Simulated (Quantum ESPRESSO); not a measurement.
# SrNbO3 (Pm-3m) in Quantum ESPRESSO: phonons with PBEsol

Aim: the phonons of SrNbO3 with PBEsol.

All numbers are computed with Quantum ESPRESSO 7.5; they aren't measurements. Logs are shortened: lines on timing, memory, paths and dates and some standing lists are left out, and cuts for length are marked.

## (1) The crystal as given

Symmetry: Pm-3m, No. 221, cubic system. Conventional cell: a = 4.070 Å, b = 4.070 Å, c = 4.070 Å, α = 90.00°, β = 90.00°, γ = 90.00°. Nb (site symmetry m-3m) is surrounded by 6 O at 2.03 Å. Sr (site symmetry m-3m) is surrounded by 12 O at 2.88 Å. Around O (site symmetry 4/mmm) lie 2 Nb at 2.03 Å.

The cell comes from a database or a generator and needn't be the stable form of this composition.

## (2) Phonons, PBEsol

File pw.in:

```
&CONTROL
  calculation = 'scf'
  prefix = 'pwscf'
  outdir = './tmp'
  pseudo_dir = './pseudo'
  tprnfor = .true.
  tstress = .true.
  disk_io = 'low'
/
&SYSTEM
  ibrav = 0
  nat = 5
  ntyp = 3
  ecutwfc = 45
  ecutrho = 360
  nbnd = 29
  occupations = 'smearing'
  smearing = 'mv'
  degauss = 0.00999582
/
&ELECTRONS
  conv_thr = 1d-09
  electron_maxstep = 120
  mixing_beta = 0.5
/
ATOMIC_SPECIES
Nb    92.9064 nb_pbesol_v1.uspp.F.UPF
Sr    87.6200 sr_pbesol_v1.uspp.F.UPF
O     15.9990 o_pbesol_v1.2.uspp.F.UPF
CELL_PARAMETERS angstrom
   4.0696897567    0.0000000000    0.0000000000
   0.0000000000    4.0696897567    0.0000000000
   0.0000000000    0.0000000000    4.0696897567
ATOMIC_POSITIONS crystal
Nb     0.0000000000    0.0000000000    0.0000000000
Sr     0.5000000000    0.5000000000    0.5000000000
O      0.5000000000    0.0000000000    0.0000000000
O      0.0000000000    0.0000000000    0.5000000000
O      0.0000000000    0.5000000000    0.0000000000
K_POINTS automatic
7 7 7 0 0 0
```

File relax.in:

```
&CONTROL
  calculation = 'vc-relax'
  prefix = 'pwscf'
  outdir = './tmp'
  pseudo_dir = './pseudo'
  tprnfor = .true.
  tstress = .true.
  disk_io = 'low'
  nstep = 40
  forc_conv_thr = 0.0001
  etot_conv_thr = 1d-06
/
&SYSTEM
  ibrav = 0
  nat = 5
  ntyp = 3
  ecutwfc = 45
  ecutrho = 360
  nbnd = 29
  occupations = 'smearing'
  smearing = 'mv'
  degauss = 0.00999582
/
&ELECTRONS
  conv_thr = 1d-09
  electron_maxstep = 120
  mixing_beta = 0.5
/
&IONS
  ion_dynamics = 'bfgs'
/
&CELL
  cell_dynamics = 'bfgs'
  press = 0
  press_conv_thr = 0.2
/
ATOMIC_SPECIES
Nb    92.9064 nb_pbesol_v1.uspp.F.UPF
Sr    87.6200 sr_pbesol_v1.uspp.F.UPF
O     15.9990 o_pbesol_v1.2.uspp.F.UPF
CELL_PARAMETERS angstrom
   4.0696897567    0.0000000000    0.0000000000
   0.0000000000    4.0696897567    0.0000000000
   0.0000000000    0.0000000000    4.0696897567
ATOMIC_POSITIONS crystal
Nb     0.0000000000    0.0000000000    0.0000000000
Sr     0.5000000000    0.5000000000    0.5000000000
O      0.5000000000    0.0000000000    0.0000000000
O      0.0000000000    0.0000000000    0.5000000000
O      0.0000000000    0.5000000000    0.0000000000
K_POINTS automatic
7 7 7 0 0 0
```

File scf2.in:

```
&CONTROL
  calculation = 'scf'
  prefix = 'pwscf'
  outdir = './tmp'
  pseudo_dir = './pseudo'
  tprnfor = .true.
  tstress = .true.
  disk_io = 'low'
/
&SYSTEM
  ibrav = 0
  nat = 5
  ntyp = 3
  ecutwfc = 45
  ecutrho = 360
  nbnd = 29
  occupations = 'smearing'
  smearing = 'mv'
  degauss = 0.00999582
/
&ELECTRONS
  conv_thr = 1d-13
  electron_maxstep = 120
  mixing_beta = 0.5
  startingpot = 'file'
  startingwfc = 'file'
/
ATOMIC_SPECIES
Nb    92.9064 nb_pbesol_v1.uspp.F.UPF
Sr    87.6200 sr_pbesol_v1.uspp.F.UPF
O     15.9990 o_pbesol_v1.2.uspp.F.UPF
CELL_PARAMETERS angstrom
   4.0167179006    0.0000000000    0.0000000000
   0.0000000000    4.0167179006    0.0000000000
   0.0000000000    0.0000000000    4.0167179006
ATOMIC_POSITIONS crystal
Nb     0.0000000000    0.0000000000    0.0000000000
Sr     0.5000000000    0.5000000000    0.5000000000
O      0.5000000000    0.0000000000    0.0000000000
O      0.0000000000    0.0000000000    0.5000000000
O      0.0000000000    0.5000000000    0.0000000000
K_POINTS automatic
7 7 7 0 0 0
```

File ph.in:

```
phonons of SrNbO3
&INPUTPH
  prefix = 'pwscf'
  outdir = './tmp'
  tr2_ph = 1d-18
  fildyn = 'dyn'
  niter_ph = 90
  alpha_mix(1) = 0.4
/
0.0000000000 0.0000000000 0.0000000000
```

File dynmat.in:

```
&INPUT
  fildyn = 'dyn'
  asr = 'crystal'
  filout = 'dynmat.disp'
  fileig = 'dynmat.eig'
/
```

Potentials or basis: GBRV 1.5 PBEsol.

Run with:

```
OMP_NUM_THREADS=1 pw.x -in pw.in > pw.out
OMP_NUM_THREADS=1 pw.x -in relax.in > relax.out
OMP_NUM_THREADS=1 pw.x -in scf2.in > scf2.out
OMP_NUM_THREADS=1 ph.x -in ph.in > ph.out
OMP_NUM_THREADS=1 dynmat.x -in dynmat.in > dynmat.out
```

pw.out:

```text
This program is part of the open-source Quantum ESPRESSO suite
     for quantum simulation of materials; please cite
[... 9 lines left out ...]
     --------------------
     sticks:   dense  smooth     PW     G-vecs:    dense   smooth      PW
     Sum        1693     853    249                52515    18613    2969

     Using Slab Decomposition

     bravais-lattice index     =            0
     lattice parameter (alat)  =       7.6906  a.u.
     unit-cell volume          =     454.8629 (a.u.)^3
     number of atoms/cell      =            5
     number of atomic types    =            3
     number of electrons       =        41.00
     number of Kohn-Sham states=           29
     kinetic-energy cutoff     =      45.0000  Ry
     charge density cutoff     =     360.0000  Ry
     scf convergence threshold =      1.0E-09
     mixing beta               =       0.5000
     number of iterations used =            8  plain     mixing
     Exchange-correlation= SLA  PW   PSX  PSC
                           (   1   4  10   8   0   0   0)

     celldm(1)=   7.690599  celldm(2)=   0.000000  celldm(3)=   0.000000
     celldm(4)=   0.000000  celldm(5)=   0.000000  celldm(6)=   0.000000

     crystal axes: (cart. coord. in units of alat)
               a(1) = (   1.000000   0.000000   0.000000 )
               a(2) = (   0.000000   1.000000   0.000000 )
               a(3) = (   0.000000   0.000000   1.000000 )

     reciprocal axes: (cart. coord. in units 2 pi/alat)
               b(1) = (  1.000000  0.000000  0.000000 )
               b(2) = (  0.000000  1.000000  0.000000 )
               b(3) = (  0.000000  0.000000  1.000000 )

     PseudoPot. # 1 for Nb read from file:
     nb_pbesol_v1.uspp.F.UPF
     Pseudo is Ultrasoft + core correction, Zval = 13.0
     Generated by new atomic code, or converted to UPF format
     Using radial grid of  887 points,  6 beta functions with:
                l(1) =   0
                l(2) =   0
                l(3) =   1
                l(4) =   1
                l(5) =   2
                l(6) =   2
     Q(r) pseudized with  6 coefficients,  rinner =    1.000   1.000   1.000
                                                       1.000   1.000

     PseudoPot. # 2 for Sr read from file:
     sr_pbesol_v1.uspp.F.UPF
     Pseudo is Ultrasoft + core correction, Zval = 10.0
     Generated by new atomic code, or converted to UPF format
     Using radial grid of  883 points,  6 beta functions with:
                l(1) =   0
                l(2) =   0
                l(3) =   1
                l(4) =   1
                l(5) =   2
                l(6) =   2
     Q(r) pseudized with  6 coefficients,  rinner =    1.400   1.400   1.400
                                                       1.400   1.400

     PseudoPot. # 3 for O  read from file:
     o_pbesol_v1.2.uspp.F.UPF
     Pseudo is Ultrasoft + core correction, Zval =  6.0
     Generated by new atomic code, or converted to UPF format
     Using radial grid of  737 points,  5 beta functions with:
                l(1) =   0
                l(2) =   0
                l(3) =   1
                l(4) =   1
                l(5) =   2
     Q(r) pseudized with  8 coefficients,  rinner =    0.900   0.900   0.900
                                                       0.900   0.900

     atomic species   valence    mass     pseudopotential
     Nb               13.00    92.90640     Nb( 1.00)
     Sr               10.00    87.62000     Sr( 1.00)
     O                 6.00    15.99900     O ( 1.00)

     48 Sym. Ops., with inversion, found

   Cartesian axes

     site n.     atom                  positions (alat units)
         1        Nb     tau(   1) = (   0.0000000   0.0000000   0.0000000  )
         2        Sr     tau(   2) = (   0.5000000   0.5000000   0.5000000  )
         3        O      tau(   3) = (   0.5000000   0.0000000   0.0000000  )
         4        O      tau(   4) = (   0.0000000   0.0000000   0.5000000  )
         5        O      tau(   5) = (   0.0000000   0.5000000   0.0000000  )

     number of k points=    20  Marzari-Vanderbilt smearing, width (Ry)=  0.0100
                       cart. coord. in units 2pi/alat
        k(    1) = (   0.0000000   0.0000000   0.0000000), wk =   0.0058309
        k(    2) = (   0.0000000   0.0000000   0.1428571), wk =   0.0349854
        k(    3) = (   0.0000000   0.0000000   0.2857143), wk =   0.0349854
        k(    4) = (   0.0000000   0.0000000   0.4285714), wk =   0.0349854
        k(    5) = (   0.0000000   0.1428571   0.1428571), wk =   0.0699708
        k(    6) = (   0.0000000   0.1428571   0.2857143), wk =   0.1399417
[... 12 lines left out ...]
        k(   19) = (   0.2857143   0.4285714   0.4285714), wk =   0.1399417
        k(   20) = (   0.4285714   0.4285714   0.4285714), wk =   0.0466472

     Dense  grid:    52515 G-vectors     FFT dimensions: (  48,  48,  48)

     Smooth grid:    18613 G-vectors     FFT dimensions: (  36,  36,  36)

     Check: negative core charge=   -0.000002

     Initial potential from superposition of free atoms

     starting charge      40.9667, renormalised to      41.0000

     negative rho (up, down):  6.391E-02 0.000E+00
     Starting wfcs are   38 randomized atomic wfcs

     Self-consistent Calculation

     iteration #  1     ecut=    45.00 Ry     beta= 0.50
     Davidson diagonalization with overlap
     ethr =  1.00E-02,  avg # of iterations =  2.1

     negative rho (up, down):  6.414E-02 0.000E+00

     total energy              =    -284.59544049 Ry
     estimated scf accuracy    <       1.85905401 Ry

     iteration #  2     ecut=    45.00 Ry     beta= 0.50
     Davidson diagonalization with overlap
     ethr =  4.53E-03,  avg # of iterations =  2.7

     negative rho (up, down):  6.474E-02 0.000E+00

     total energy              =    -285.06677941 Ry
     estimated scf accuracy    <       1.21876486 Ry

     iteration #  3     ecut=    45.00 Ry     beta= 0.50
     Davidson diagonalization with overlap
     ethr =  2.97E-03,  avg # of iterations =  2.0

     negative rho (up, down):  6.563E-02 0.000E+00

     total energy              =    -285.29999965 Ry
     estimated scf accuracy    <       0.02120567 Ry

     iteration #  4     ecut=    45.00 Ry     beta= 0.50
     Davidson diagonalization with overlap
     ethr =  5.17E-05,  avg # of iterations =  4.2
[... 64 lines left out ...]
     negative rho (up, down):  6.620E-02 0.000E+00

     total energy              =    -285.30356097 Ry
     estimated scf accuracy    <          3.2E-09 Ry

     iteration # 12     ecut=    45.00 Ry     beta= 0.50
     Davidson diagonalization with overlap
     ethr =  7.80E-12,  avg # of iterations =  4.1

     negative rho (up, down):  6.620E-02 0.000E+00

     total energy              =    -285.30356097 Ry
     estimated scf accuracy    <          1.3E-09 Ry

     iteration # 13     ecut=    45.00 Ry     beta= 0.50
     Davidson diagonalization with overlap
     ethr =  3.27E-12,  avg # of iterations =  2.0

     negative rho (up, down):  6.620E-02 0.000E+00

     End of self-consistent calculation

          k = 0.0000 0.0000 0.0000 (  2325 PWs)   bands (ev):

   -43.5381 -23.2646 -19.7446 -19.7446 -19.7446  -7.2455  -6.6986  -6.6986
    -5.2540  -5.2540  -5.2540   7.4039   7.4039   7.4039   8.4812   8.4812
     8.4812   9.1148   9.1148   9.1148  11.8974  11.8974  11.8974  14.5788
    14.8068  14.8068  15.9009  15.9009  17.9729

          k = 0.0000 0.0000 0.1429 (  2325 PWs)   bands (ev):

   -43.5378 -23.2628 -19.7699 -19.7436 -19.7436  -7.2548  -6.6935  -6.6134
    -5.2495  -5.2495  -5.1564   7.0808   7.3662   7.3662   8.2311   8.2311
     8.3395   8.5025   9.0359   9.0359  11.9451  12.4158  12.4158  14.9824
    15.1108  15.1170  15.9056  16.6212  17.8141

          k = 0.0000 0.0000 0.2857 (  2316 PWs)   bands (ev):

   -43.5371 -23.2588 -19.8256 -19.7415 -19.7415  -7.3625  -6.6819  -6.2823
    -5.2394  -5.2394  -4.9653   6.1514   7.2848   7.2848   7.6895   7.7584
     7.7584   8.0521   8.9487   8.9487  12.0583  13.4650  13.4650  15.6710
    15.7687  15.9433  16.1624  17.4660  17.9420

          k = 0.0000 0.0000 0.4286 (  2324 PWs)   bands (ev):

   -43.5366 -23.2557 -19.8696 -19.7397 -19.7397  -7.4675  -6.6726  -5.9480
    -5.2312  -5.2312  -4.8316   5.3111   7.2380   7.2380   7.3137   7.4314
     7.4314   7.8456   8.9045   8.9045  12.1564  14.3094  14.3094  15.9000
    16.2672  16.3874  17.1923  17.3592  18.2954

          k = 0.0000 0.1429 0.1429 (  2323 PWs)   bands (ev):
[... 90 lines left out ...]
          k = 0.2857 0.2857 0.4286 (  2325 PWs)   bands (ev):

   -43.5346 -23.2399 -19.8678 -19.8215 -19.8206  -6.6594  -6.2187  -6.1737
    -5.3378  -5.1066  -4.9890   5.3020   5.7580   6.1232   6.1747   6.2296
     6.6307   8.8274   8.9632   9.2072  14.3405  14.7914  14.8851  16.9023
    16.9805  17.1428  17.7332  18.4094  19.1176

          k = 0.2857 0.4286 0.4286 (  2324 PWs)   bands (ev):

   -43.5340 -23.2358 -19.8666 -19.8666 -19.8191  -6.3955  -6.1479  -6.1037
    -5.3527  -5.1519  -5.0824   5.2350   5.4041   5.6263   6.0992   6.1484
     6.3749   9.0429   9.0739   9.4457  14.8826  14.9072  15.3415  16.4542
    16.9525  17.0211  18.0111  18.6958  19.1629

          k = 0.4286 0.4286 0.4286 (  2326 PWs)   bands (ev):

   -43.5335 -23.2321 -19.8648 -19.8644 -19.8644  -6.0817  -5.9560  -5.9560
    -5.3795  -5.3795  -5.2679   5.2407   5.2407   5.5790   5.8182   5.9031
     5.9031   9.4177   9.4177   9.4899  15.3050  15.4222  15.4222  16.3107
    16.3107  16.4291  18.5915  18.5915  18.6092

     the Fermi energy is    12.9770 ev

!    total energy              =    -285.30356097 Ry
     estimated scf accuracy    <          2.5E-10 Ry
     smearing contrib. (-TS)   =       0.00003337 Ry
     internal energy E=F+TS    =    -285.30359434 Ry

     The total energy is F=E-TS. E is the sum of the following terms:
     one-electron contribution =     -68.22215884 Ry
     hartree contribution      =      56.73901753 Ry
     xc contribution           =     -58.15542985 Ry
     ewald contribution        =    -215.66502317 Ry

     convergence has been achieved in  13 iterations

     negative rho (up, down):  6.620E-02 0.000E+00

     Forces acting on atoms (cartesian axes, Ry/au):

     atom    1 type  1   force =     0.00000000    0.00000000    0.00000000
     atom    2 type  2   force =     0.00000000    0.00000000    0.00000000
     atom    3 type  3   force =     0.00000000    0.00000000    0.00000000
     atom    4 type  3   force =     0.00000000    0.00000000    0.00000000
     atom    5 type  3   force =     0.00000000    0.00000000    0.00000000

     Total force =     0.000000     Total SCF correction =     0.000000

     Computing stress (Cartesian axis) and pressure

     negative rho (up, down):  6.620E-02 0.000E+00
          total   stress  (Ry/bohr**3)                   (kbar)     P=      -68.01
  -0.00046233   0.00000000   0.00000000          -68.01        0.00        0.00
   0.00000000  -0.00046233   0.00000000            0.00      -68.01        0.00
   0.00000000   0.00000000  -0.00046233            0.00        0.00      -68.01

=------------------------------------------------------------------------------=
   JOB DONE.
=------------------------------------------------------------------------------=
```

Run time: 24 min. Hardware: 1 thread of Arm Neoverse V1, shared host; peak memory 0.24 GiB.

Results:

* Free energy: -3881.8066 eV
* Relaxed volume: 12.96 Å³/atom
* Relaxed cell: a = 4.017 Å, b = 4.017 Å, c = 4.017 Å, α = 90.00°, β = 90.00°, γ = 90.00°
* Space group after relaxing (to 0.05 Å): Pm-3m (No. 221)
* Pressure after relaxing: 0.0 GPa
* Band gap on the k mesh: none (metal or under the smearing width)
* Highest phonon frequency at Γ: 624 cm⁻¹

Step by step:
```csv
step,energy change (eV),largest force (eV/Å),pressure (GPa),volume (Å³)
1,0.0000,0.0000,-6.80,67.40
2,-0.0564,0.0000,-0.83,65.09
3,-0.0572,0.0000,0.06,64.79
4,-0.0572,0.0000,0.00,64.81
```

Final structure:
```xyz
5
Lattice="4.0167 0.0000 0.0000 0.0000 4.0167 0.0000 0.0000 0.0000 4.0167" Properties=species:S:1:pos:R:3 pbc="T T T"
Nb    0.0000    0.0000    0.0000
Sr    2.0084    2.0084    2.0084
O     2.0084    0.0000    0.0000
O     0.0000    0.0000    2.0084
O     0.0000    2.0084    0.0000
```

Phonon frequencies in cm⁻¹ (negative: imaginary):
```tsv
q point	frequencies
(0.000, 0.000, 0.000)	6 6 6 91 91 91 295 295 295 362 362 362 624 624 624
```

Optical modes at Γ, degenerate ones joined:
| cm⁻¹ | components | symmetry | active in |
| --- | --- | --- | --- |
| 91 | 3 | T1u | IR |
| 295 | 3 | T2u | silent |
| 362 | 3 | T1u | IR |
| 624 | 3 | T1u | IR |

Caveat: the mesh is thin for the phonons of a metal; an odd number of electrons without spin polarisation forces a metal; a magnetic or distorted state may lie lower.
